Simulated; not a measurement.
Molecular dynamics on a 1×1×1 supercell (4 atoms) of Ga2AsP (R3m), relaxed with r2SCAN. Forces come from PBE in a PAW code: constant energy and volume (NVE), velocities drawn at 1000 K, steps of 3 fs. Classical nuclei, no spin polarisation; a few dozen steps show the first response, not equilibrium.

```yaml
crystal:
  lattice:
    - [1.9649262764, 1.1344507146, 6.4199620201]
    - [-1.9649262764, 1.1344507146, 6.4199620201]
    - [0.0, -2.2689014293, 6.4199620201]
  atoms:
    - { symbol: Ga, position: [0.997610511, 0.997610511, 0.997610511] }
    - { symbol: Ga, position: [0.5024625748, 0.5024625748, 0.5024625748] }
    - { symbol: P, position: [0.6250506685, 0.6250506685, 0.6250506685] }
    - { symbol: As, position: [0.1248762358, 0.1248762358, 0.1248762358] }
kpoints:
  mp_grid: { grid: [4, 4, 4] }
hamiltonian:
  xc: pbe
scf:
  occupations: { method: fermi_dirac, width: 0.086 }
md:
  ensemble: nve
  temperature: 1000
  timestep: 3.0
  n_steps: 30
  initial_velocities: maxwell_boltzmann
  seed: 8975
```

Run as `dft run input.yaml --threads 4 --pin off --max-ram 4608MiB --backend cpu --events-out ev --progress --plain --runs-dir out`. It took 74 s on 4 threads of Arm Neoverse N1 (shared host), load about 0.9 per core; peak host memory 0.5 GiB.

Problem. How do temperature and energy develop?

Solution. The temperature starts at 1000 K, is lowest at step 11 (68 K, 33 fs) and ends at 401 K. The atoms start on their lattice sites with kinetic energy alone, so much of it first passes into potential energy. The conserved energy stays within 0.55 meV an atom. By the last step the atoms have moved 0.09 Å in the root mean square, the drift of the whole cell taken out, 0.14 Å at most.
```csv
step,t (fs),T (K),free energy F from step 0 (meV/atom),kinetic energy (meV/atom),largest force (eV/Å)
0,0,1000,0.0,96.9,0.05
1,3,977,2.3,94.7,0.37
2,6,909,9.0,88.1,0.73
3,9,805,19.1,78.0,1.05
4,12,677,31.5,65.7,1.34
5,15,539,45.1,52.2,1.59
6,18,401,58.4,38.9,1.79
7,21,278,70.5,26.9,1.95
8,24,177,80.3,17.1,2.07
9,27,106,87.2,10.3,2.14
10,30,70,90.7,6.8,2.17
11,33,68,90.9,6.6,2.16
12,36,99,87.8,9.6,2.12
13,39,159,82.0,15.4,2.04
14,42,239,74.2,23.2,1.94
15,45,332,65.1,32.2,1.82
16,48,430,55.6,41.7,1.69
17,51,523,46.5,50.7,1.55
18,54,605,38.5,58.6,1.42
19,57,669,32.2,64.9,1.30
20,60,714,27.9,69.2,1.18
21,63,739,25.5,71.6,1.08
22,66,745,24.9,72.2,1.03
23,69,736,25.8,71.4,1.11
24,72,716,27.8,69.4,1.26
25,75,686,30.7,66.5,1.34
26,78,649,34.3,62.9,1.36
27,81,602,38.8,58.4,1.33
28,84,545,44.4,52.8,1.56
29,87,477,51.0,46.2,1.87
30,90,401,58.3,38.9,2.19
```

Positions (Å) and forces (eV/Å) at step 30:
```
Ga  -0.051  -0.041  19.153     0.011   0.561   0.813
Ga  -0.056   0.010   9.690     1.809  -0.248   0.264
P   -0.061   0.012  12.043     0.134  -0.545  -0.113
As   0.125   0.024   2.448    -1.954   0.231  -0.964
```
